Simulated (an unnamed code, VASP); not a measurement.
# Cross-check of Ga35SnN36 (Sn_Ga) between VASP and the unnamed code, part 2 of 2

One calculation is typed for both programs; each brings its own data sets. How far apart do they land? Of the first pair: The structure shown is the start of the unnamed-code relaxation below; VASP solves that cell, so the two are compared at the walk's first step.

VASP 6.6.1 and the unnamed code.

So far. Step 3 (VASP: single point, r2SCAN, start cell, pair 1): The run ends at a pressure of 4.82 GPa, with forces up to 3.9 eV/Å.

## 6. VASP: single point, r2SCAN, relaxed atoms in a fixed cell, pair 2

Level of this step: r2SCAN, spin-polarised from a ferromagnetic start; plane waves and PAW (Ga_d, N, Sn_d) (VASP).

The same cell, functional and mesh now go to VASP, with its own data sets.

Input file INCAR:

```
SYSTEM = Ga35SnN36
PREC = Accurate
ENCUT = 580
EDIFF = 1E-06
NELM = 200
ISMEAR = 0
SIGMA = 0.01
LREAL = Auto
ALGO = Normal
METAGGA = R2SCAN
LASPH = .TRUE.
NBANDS = 376
ISPIN = 2
MAGMOM = 0 -0 0 0 0 0 0 0 0 0 0 0 0 0 0 0 0 0 0 0 0 0 0 0 -0 0 0 0 0 0 0 0 -0 0 0 0.01 0.01 0 0.01 0.09 0.01 0.01 0.01 0.01 0.01 0 0 0.01 0.01 0 0.01 0.08 0 0.01 0.13 0.08 0.01 0.01 0.01 0.01 0 0 0 0.01 0.01 0 0.01 0.01 0.01 0 0.01 0.06
LORBIT = 11
LWAVE = .FALSE.
LCHARG = .FALSE.
ISIF = 2
ISYM = 0
NUPDOWN = 1
GGA_COMPAT = .FALSE.
LMIXTAU = .TRUE.
```

Input file POSCAR:

```
Ga35SnN36
1.0
    9.5498176255      0.0000000000      0.0000000000
   -4.7749088128      8.2703846652      0.0000000000
    0.0000000000      0.0000000000     10.3676632200
Ga N Sn
35 36 1
Direct
    0.2219473891      0.1104137306      0.2486144705
    0.1082137565      0.2193831048      0.4991199194
    0.2220918840      0.1109158041      0.7485167155
    0.1095535768      0.2204484260      0.9988571168
    0.2191062858      0.4426108997      0.2429946295
    0.1080254708      0.5557942212      0.4989073990
    0.2179109654      0.4423036544      0.7542645072
    0.1095085815      0.5564750922      0.9988488881
    0.2220006923      0.7777824684      0.2486281049
    0.1107210628      0.8889195451      0.4985852572
    0.2220523898      0.7776051612      0.7484585029
    0.1106207182      0.8889360204      0.9985211597
    0.5555154432      0.1109776926      0.2489266752
    0.4439754735      0.2195118077      0.4988438527
    0.5556997423      0.1111742004      0.7486633673
    0.4431970808      0.2205213357      0.9986707738
    0.5571065702      0.4425849402      0.2428274191
    0.5572709157      0.4423755529      0.7539740230
    0.4439763332      0.5557406382      0.9976082742
    0.5571066702      0.7806924730      0.2430279560
    0.4439012706      0.8917750112      0.4989227287
    0.5573036159      0.7817334156      0.7542633026
    0.4431342276      0.8901641274      0.9988298578
    0.8887634775      0.1108371355      0.2490741670
    0.7773777389      0.2222749084      0.4985026427
    0.8884744630      0.1111128302      0.7487848729
    0.7773575516      0.2223773826      0.9987861654
    0.8888591240      0.4441644971      0.2489182011
    0.7801196404      0.5556079135      0.4987847930
    0.8884937829      0.4439345073      0.7486418290
    0.7792107299      0.5564440268      0.9987209279
    0.8892772667      0.7776755912      0.2485955761
    0.7802174128      0.8914809038      0.4990665565
    0.8887263284      0.7775135344      0.7484932247
    0.7792202847      0.8900422702      0.9988890274
    0.2217935367      0.1109105014      0.4371692095
    0.1100114247      0.2197674459      0.1861399595
    0.2215080036      0.1108016998      0.9364659571
    0.1107337176      0.2223122238      0.6876392218
    0.2059672704      0.4363537143      0.4299688466
    0.1101912701      0.5565416489      0.1861596984
    0.2193296984      0.4433232446      0.9412308204
    0.1107826715      0.5549907083      0.6873612718
    0.2217922466      0.7779245330      0.4371839959
    0.1110438665      0.8886337949      0.1869490333
    0.2215516099      0.7780552072      0.9364224368
    0.1108855866      0.8887384066      0.6866817545
    0.5555120856      0.1113118107      0.4370435910
    0.4430255417      0.2197270252      0.1858873140
    0.5555227090      0.1114796522      0.9365903703
    0.4445742624      0.2224365985      0.6873478586
    0.5629417883      0.4367162734      0.4297322532
    0.4444534259      0.5553867285      0.1873065832
    0.5562774409      0.4434484283      0.9410326530
    0.4439778450      0.5555152323      0.7082754386
    0.5631935809      0.7936847640      0.4299627368
    0.4432380921      0.8896787292      0.1861228758
    0.5563543224      0.7804203560      0.9413072769
    0.4446095677      0.8889647219      0.6873906525
    0.8885358426      0.1112218403      0.4372975374
    0.7777193952      0.2219486453      0.1872008094
    0.8882430601      0.1113185332      0.9366720175
    0.7775782250      0.2220260111      0.6868014615
    0.8884395796      0.4441518562      0.4370458171
    0.7799939166      0.5565322696      0.1860133514
    0.8882500886      0.4440998468      0.9365348763
    0.7772409494      0.5549925631      0.6872766474
    0.8886814569      0.7778143359      0.4371510140
    0.7799069297      0.8896196973      0.1862032314
    0.8888081786      0.7780575551      0.9364560277
    0.7773068029      0.8888955507      0.6875999786
    0.4439730758      0.5556282285      0.5014753514
```

Input file KPOINTS:

```
Points of the shifted mesh
1
Reciprocal
 0.2500000000  0.2500000000  0.2500000000 1
```

Potentials, in the order of the species: Ga_d, N and Sn_d (PBE family, release 64).

Started as:

```console
export OMP_NUM_THREADS=3
mpirun -np 1 vasp_std
```

What it wrote:

```text
[banner, memory and clock lines left out]
running    1 mpi-ranks, on    1 nodes
[...]
Offloading initialized ...    1 GPUs detected
[...]
[... a notice as in an earlier step ...]

 LDA part: xc-table for (None), standard interpolation
 POSCAR, INCAR and KPOINTS ok, starting setup
[...]
entering main loop
       N       E                     dE             d eps       ncg     rms          rms(c)
DAV:   1     0.133377192076E+05    0.13338E+05   -0.24597E+05  1504   0.354E+03
DAV:   2     0.269896290562E+04   -0.10639E+05   -0.10184E+05  1504   0.103E+03
DAV:   3    -0.419252106585E+03   -0.31182E+04   -0.29419E+04  1752   0.360E+02
DAV:   4    -0.908001235889E+03   -0.48875E+03   -0.47498E+03  1592   0.139E+02
[...]
DAV:  21    -0.799932016904E+03   -0.48993E-05   -0.24639E-06  1032   0.155E-02    0.225E-03
DAV:  22    -0.799932018546E+03   -0.16420E-05   -0.32285E-06  1112   0.908E-03    0.193E-03
DAV:  23    -0.799932017782E+03    0.76457E-06   -0.42190E-07   896   0.413E-03
   1 F= -.79993202E+03 E0= -.79993202E+03  d E =-.567220E-42  mag=     1.0000
```

Hardware: 1 × NVIDIA H100 80GB HBM3 (shared with other runs) with 1 MPI rank × 3 threads of AMD EPYC 7R13 (Zen 3), shared host.

Parts of OUTCAR (step 6):

```text
  FREE ENERGIE OF THE ION-ELECTRON SYSTEM (eV)
  ---------------------------------------------------
  free  energy   TOTEN  =      -799.9320177816 eV

  energy  without entropy=     -799.9320177816  energy(sigma->0) =     -799.93201778

 magnetization (x)
# of ion       s       p       d       tot
------------------------------------------
    1        0.001  -0.000   0.000   0.000
    2       -0.000   0.000  -0.000  -0.001
    3        0.000  -0.000  -0.000  -0.000
    4        0.001   0.000   0.000   0.001
    5        0.002   0.001   0.001   0.004
    6        0.002  -0.000  -0.000   0.001
    7        0.001  -0.000  -0.000   0.000
    8        0.001   0.001   0.000   0.002
    9        0.001  -0.000   0.000   0.001
   10        0.001   0.001   0.000   0.002
   11        0.000  -0.000  -0.000   0.000
   12        0.000   0.000   0.000   0.001
   13        0.000  -0.000  -0.000   0.000
[...]
--------------------------------------------------
tot          0.322   0.398  -0.003   0.717

[... 1 part as in an earlier step ...]
```

The run ends at a pressure of 3.52 GPa, with forces up to 0.024 eV/Å.

## 7. Side by side

What differs besides the data sets and the points named for the pairs above, as far as they apply: site moments are counted in spheres of each program's own size. Total energies have different zeros and are not compared.

Compared:

```tsv
quantity	unnamed code	VASP	difference
total moment, fixed by the input (μB)	1.00	1.00	0.00
moment on N55 (μB)	0.13	0.12	+0.01
moment on Sn72 (μB)	0.06	0.11	-0.05
moment on N40 (μB)	0.09	0.08	0.00
moment on N52 (μB)	0.09	0.08	0.00
moment on N56 (μB)	0.08	0.08	0.00
```

The largest component of a force difference here is 19 meV/Å.

## 8. Outcome

```yaml
r_m_s_force_difference_single_point_r2scan_start_cell_pair_1: 1.9 % of the r.m.s. force
difference_in_moment_on_sn72_single_point_r2scan_relaxed_atoms_in_a_fixed_cell_pair_2: -0.052 μB
```

**Reading.** The r.m.s. force difference is 1.9 % of the r.m.s. force (single point, r2SCAN, start cell, pair 1), within the 3 % picked in this series as the mark of a large difference. How closely two codes agree says nothing of how well the functional describes the real material.

[Lines on the potential files, build, host, timing and source positions are cut from VASP's logs without a mark.]

[Logs are printed without paths, hosts, clocks, repeated set-up lines and the standing remarks that a program may print on its own settings, such as how far it seeks lower states.]

[Hosts, paths, dates, database ids (printed as entryN), source tags and the programs' standing remarks are cut or masked in the printed files.]

[VASP runs that did not converge can be left out without a line of their own.]
